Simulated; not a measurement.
**Te$_{2}$Pd: levels along high-symmetry lines**

```yaml
crystal:
  lattice:
    - [4.02800, 0.00000, 0.00000]
    - [-2.01400, 3.48835, 0.00000]
    - [0.00000, 0.00000, 5.11800]
  atoms:
    - { symbol: Te, position: [0.33333, 0.66667, 0.25000] }
    - { symbol: Te, position: [0.66667, 0.33333, 0.75000] }
    - { symbol: Pd, position: [0.00000, 0.00000, 0.00000] }
```

Atoms are numbered in the order listed.

The cell comes from COD entry 1539191, which wasn't checked; take it as a given geometry. It is an old determination, and later ones may differ.

Spin polarisation is left out, and whether a magnetic state lies lower isn't shown here.

No spin–orbit coupling, which matters for the heavy atoms here.

Theory: DFT, PBE, all-electron LAPW, scalar-relativistic.

The runs use a Γ-centred 12×12×8 k mesh, Fermi–Dirac smearing of 0.03 eV, basis error target 0.5 meV/atom, no spin polarisation.

Points in fractions of the reciprocal vectors of this cell: Γ (0, 0, 0), M (0.5, 0, 0), K (0.333, 0.333, 0), A (0, 0, 0.5), L (0.5, 0, 0.5), H (0.333, 0.333, 0.5). The path joins them by straight lines in the order Γ–M–K–Γ–A–L–H–A–L; legs that retrace an earlier one aren't tabulated. Energies are in eV from the Fermi level.

(1) Metal or insulator at this level of theory?

(2) Tabulate bands 36 to 41, counted from the lowest band of the run, along the path.

Results:

(1) No gap opens: metallic or semimetallic.

(2) 
| k (1/Å) | point | band 36 | band 37 | band 38 | band 39 | band 40 | band 41 |
| --- | --- | --- | --- | --- | --- | --- | --- |
| 0.00 | Γ | -0.23 | -0.23 | 0.82 | 0.82 | 1.75 | 2.96 |
| 0.13 |  | -0.71 | -0.49 | 0.66 | 1.03 | 1.75 | 3.36 |
| 0.26 |  | -1.57 | -0.98 | 0.20 | 1.40 | 1.71 | 4.03 |
| 0.39 |  | -2.19 | -1.53 | -0.42 | 1.51 | 1.74 | 4.12 |
| 0.51 |  | -2.49 | -2.07 | -1.08 | 1.11 | 2.01 | 3.92 |
| 0.64 |  | -2.74 | -2.58 | -1.73 | 0.63 | 2.21 | 3.79 |
| 0.77 |  | -3.06 | -3.03 | -2.27 | 0.25 | 2.33 | 3.73 |
| 0.90 | M | -3.31 | -3.04 | -2.55 | 0.11 | 2.36 | 3.71 |
| 0.97 |  | -3.39 | -2.98 | -2.36 | 0.09 | 2.20 | 3.78 |
| 1.05 |  | -3.19 | -2.82 | -2.05 | 0.01 | 1.81 | 3.96 |
| 1.12 |  | -2.98 | -2.59 | -1.78 | -0.12 | 1.30 | 4.18 |
| 1.20 |  | -2.74 | -2.31 | -1.60 | -0.27 | 0.76 | 4.16 |
| 1.27 |  | -2.48 | -2.02 | -1.56 | -0.39 | 0.25 | 4.03 |
| 1.35 |  | -2.20 | -1.77 | -1.68 | -0.43 | -0.17 | 3.93 |
| 1.42 | K | -1.92 | -1.92 | -1.66 | -0.39 | -0.39 | 3.90 |
| 1.57 |  | -2.46 | -2.12 | -1.28 | -0.20 | -0.03 | 4.01 |
| 1.72 |  | -2.71 | -2.60 | -0.67 | 0.07 | 0.64 | 4.30 |
| 1.87 |  | -2.65 | -2.60 | -0.11 | 0.41 | 1.21 | 4.62 |
| 2.01 |  | -2.32 | -2.19 | 0.32 | 0.77 | 1.57 | 4.89 |
| 2.16 |  | -1.72 | -1.43 | 0.57 | 1.01 | 1.72 | 4.37 |
| 2.31 |  | -0.80 | -0.62 | 0.71 | 1.00 | 1.75 | 3.48 |
| 2.46 | Γ | -0.23 | -0.23 | 0.82 | 0.82 | 1.75 | 2.96 |
| 2.55 |  | -0.28 | -0.28 | 0.88 | 0.88 | 1.63 | 2.99 |
| 2.64 |  | -0.40 | -0.40 | 1.05 | 1.05 | 1.29 | 3.12 |
| 2.72 |  | -0.55 | -0.55 | 0.82 | 1.26 | 1.26 | 3.34 |
| 2.81 |  | -0.68 | -0.68 | 0.28 | 1.47 | 1.47 | 3.65 |
| 2.90 |  | -0.79 | -0.79 | -0.25 | 1.66 | 1.66 | 4.01 |
| 2.99 |  | -0.86 | -0.86 | -0.71 | 1.79 | 1.79 | 4.36 |
| 3.07 | A | -0.91 | -0.88 | -0.88 | 1.84 | 1.84 | 4.53 |
| 3.20 |  | -1.63 | -0.89 | -0.28 | 1.43 | 1.64 | 4.71 |
| 3.33 |  | -1.43 | -0.93 | -0.13 | 0.79 | 1.21 | 4.54 |
| 3.46 |  | -1.30 | -1.09 | -0.58 | 0.71 | 0.80 | 4.36 |
| 3.59 |  | -2.08 | -1.39 | -0.40 | 0.54 | 0.75 | 4.37 |
| 3.72 |  | -2.90 | -1.80 | -0.30 | 0.42 | 0.93 | 4.53 |
| 3.85 |  | -3.11 | -2.17 | -0.36 | 0.38 | 1.16 | 4.70 |
| 3.97 | L | -3.11 | -2.34 | -0.40 | 0.37 | 1.26 | 4.74 |
| 4.05 |  | -3.16 | -2.39 | -0.70 | 0.65 | 1.36 | 4.81 |
| 4.12 |  | -3.32 | -2.50 | -1.21 | 1.10 | 1.61 | 5.04 |
| 4.20 |  | -3.46 | -2.59 | -1.72 | 1.52 | 1.92 | 5.41 |
| 4.27 |  | -3.48 | -2.66 | -2.19 | 1.87 | 2.18 | 5.90 |
| 4.35 |  | -3.49 | -2.71 | -2.56 | 2.14 | 2.35 | 6.35 |
| 4.42 |  | -3.50 | -2.77 | -2.75 | 2.33 | 2.43 | 6.82 |
| 4.49 | H | -3.50 | -2.80 | -2.80 | 2.42 | 2.42 | 7.19 |
| 4.64 |  | -3.31 | -2.85 | -2.56 | 2.26 | 2.27 | 6.60 |
| 4.79 |  | -2.73 | -2.73 | -2.11 | 1.66 | 2.03 | 5.96 |
| 4.94 |  | -2.17 | -2.10 | -1.47 | 0.84 | 1.77 | 5.48 |
| 5.09 |  | -1.73 | -1.10 | -0.65 | -0.01 | 1.50 | 5.23 |
| 5.24 |  | -1.54 | -0.68 | -0.24 | 0.33 | 1.31 | 5.08 |
| 5.39 |  | -1.76 | -0.88 | -0.21 | 1.31 | 1.59 | 4.80 |
| 5.53 | A | -0.91 | -0.88 | -0.88 | 1.84 | 1.84 | 4.53 |

Time and hardware: the run behind this (3 atoms in its input) took 2.6 min of wall time on one thread of Intel Xeon Platinum 8375C (Ice Lake), with a peak memory of 1.2 GiB. Launch command: `dft run input.yaml --threads 1 --pin off --max-ram 3072MiB --backend cpu --events-out ev --progress --plain --runs-dir out`. The host was shared with other jobs. The program was a development build.
